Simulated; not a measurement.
## Conduction electrons in In$_{2}$Pt (Fm-3m)

```
CELL_PARAMETERS angstrom
0.00000 3.18637 3.18637
3.18637 0.00000 3.18637
3.18637 3.18637 0.00000
ATOMIC_POSITIONS crystal
In 0.25000 0.25000 0.25000
In 0.75000 0.75000 0.75000
Pt 0.00000 0.00000 0.00000
```

Conventional cell: a = 6.373 Å, b = 6.373 Å, c = 6.373 Å, α = 90.00°, β = 90.00°, γ = 90.00°. Around In (atom 1) lie 4 Pt at 2.76 Å. Around Pt (atom 3) lie 8 In at 2.76 Å.

Level of theory, where no other is named: PBEsol, all-electron LAPW, with spin-orbit coupling. k mesh 10×10×10, fine mesh 10×10×10, Fermi-Dirac smearing of 0.080 eV, basis error target 1 meV/atom. The cell was relaxed by PAW under this functional. This phase needn't be the one found at ambient conditions.

Levels and slopes are solved on a 10×10×10 mesh, and each state is taken as quadratic over its cell.

Question: What is the density of states at the Fermi level, and which bare Sommerfeld coefficient follows?

Answer: N(E_F) = 0.401 states/eV/atom (both spins), so γ = (π²/3) k_B² N(E_F) = 0.945 mJ/(mol-atom K²) without electron-phonon or spin-fluctuation enhancement.

Question: What Drude plasma energy and σ/τ do the band velocities give?

Answer: (ħω_p,α)² = (e²/ε₀VN_k) Σ_nkσ (∂E/∂k_α)² δ(E − E_F) gives ħω_p = (7.84, 7.84, 7.84) eV along x, y, z, and σ/τ = ε₀ω_p² = 12.5×10²⁰ Ω⁻¹m⁻¹s⁻¹ along x. Weighted by the density of states, the mean Fermi speed is 1.1×10⁶ m/s; the surface has an area of 16.7 Å⁻² for each spin direction.

Question: Which bands cross the Fermi level, and what do they carry?

Answer: 

| band | filled part | N (states/eV/cell) | speed (10⁶ m/s) | 5th to 95th percentile | area (Å⁻²) | filling |
| --- | --- | --- | --- | --- | --- | --- |
| 1 | 0.93 | 0.0661 | 1.42 | 1.28 to 1.59 | 2.37 | nearly full |
| 2 | 0.93 | 0.0661 | 1.42 | 1.28 to 1.59 | 2.37 | nearly full |
| 3 | 0.71 | 0.223 | 1.25 | 0.99 to 1.61 | 7.07 | partly filled |
| 4 | 0.71 | 0.223 | 1.25 | 0.99 to 1.61 | 7.07 | partly filled |
| 5 | 0.36 | 0.312 | 0.92 | 0.77 to 1.14 | 7.23 | partly filled |
| 6 | 0.36 | 0.312 | 0.92 | 0.77 to 1.14 | 7.23 | partly filled |

Question: Map the plane k₃ = 1/2 of the mesh: how many bands lie under the Fermi level at each point, counted from the least on the plane?

Answer: k₁ runs to the right and k₂ upwards, each from −½ to ½ with 0 in the middle (the axes needn't be at right angles):
```
0244444420
2444444222
4444422224
4444200244
4442000244
4442002444
4422224444
2222444444
0024444442
0024444420
```

Question: What does PAW give for the same cell?

Answer: N(E_F) = 0.401 states/eV/atom and ħω_p,x = 7.84 eV.

Question: And without spin-orbit coupling?

Answer: N(E_F) = 0.383 states/eV/atom and ħω_p,x = 7.96 eV, on a 12×12×12 mesh.

Keep in mind: filled d bands lie too high at this level, so their transitions start too early; these sums move with the mesh, by several per cent and more for small sheets; the frozen-core PAW files of the compared runs were fitted under PBE, their cores solved anew for this functional.

Wall time of the runs with 3 atoms in the input: PBEsol band structure, 67 s; PBEsol band structure with spin-orbit coupling (2 runs), 26 s to 7 min each. They ran on 2 threads of AMD EPYC 7R13 (Zen 3). Launch command: `dft run input.yaml --threads 2 --pin off --max-ram 6144MiB --backend cpu --events-out ev --progress --plain --runs-dir out`. This isn't a like-for-like benchmark. The hosts were shared, so the times are rough. The program was a development build.
